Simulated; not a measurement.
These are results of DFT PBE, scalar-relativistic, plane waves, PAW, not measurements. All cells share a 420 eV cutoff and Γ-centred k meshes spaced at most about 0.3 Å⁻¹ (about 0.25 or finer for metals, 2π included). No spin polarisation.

All energies are static (0 K, no zero-point motion).

Compare these two cells of Ti2AlC, each relaxed at this level.

1. Space group P4/mmm (No. 123), tetragonal, a = 3.409 Å, c = 4.833 Å. Ti on its first site is surrounded by 4 C at 2.41 Å, 2 Al at 2.42 Å and 12 Ti at 3.41 Å; Ti on its second site has 4 Al at 2.41 Å, 2 C at 2.42 Å and 12 Ti at 3.41 Å; Al has 6 Ti at 2.41–2.42 Å; around C lie 6 Ti at 2.41–2.42 Å.

2. Space group P4mm (No. 99), tetragonal, a = 2.936 Å, c = 7.224 Å. Around Ti on its first site lie 4 C at 2.09 Å, 4 Ti at 2.94 Å, 1 Al at 3.03 Å and 4 Ti at 3.14 Å; Ti on its second site is surrounded by 1 C at 2.12 Å, 4 Al at 2.77 Å, 4 Ti at 2.94 Å and 4 Ti at 3.14 Å; Al is surrounded by 4 Ti at 2.77 Å, 4 Al at 2.94 Å and 1 Ti at 3.03 Å; C is surrounded by 5 Ti at 2.09–2.12 Å.

Question: Which would you expect to be lower, and how large is the difference?

Answer: Cell 2 is lower, by 0.48 eV/atom. Cell 1 has space group P4/mmm (No. 123), 14.0 Å³/atom and no gap on its mesh; cell 2 has space group P4mm (No. 99), 15.6 Å³/atom and no gap. Counting Al or Ti atoms around C (for each partner element, those within 1.25 times its shortest distance or 1.15 times the sum of covalent radii, where it is the nearest in units of that sum or under 1.3), cell 1 has C 6 and cell 2 has C 5. The lower one is the more open, so pressure narrows the difference. Both come from invented guesses. The lowest form computed isn't among them: it has the MAX phase (211) type, space group P6_3/mmc (No. 194), 14.0 Å³/atom, is reached from a Materials Project cell and lies 0.56 eV/atom below the best shown.

Cells relaxed within their symmetry can be saddle points. Some candidate types were left out of the draw beforehand, so a known form may be missing.
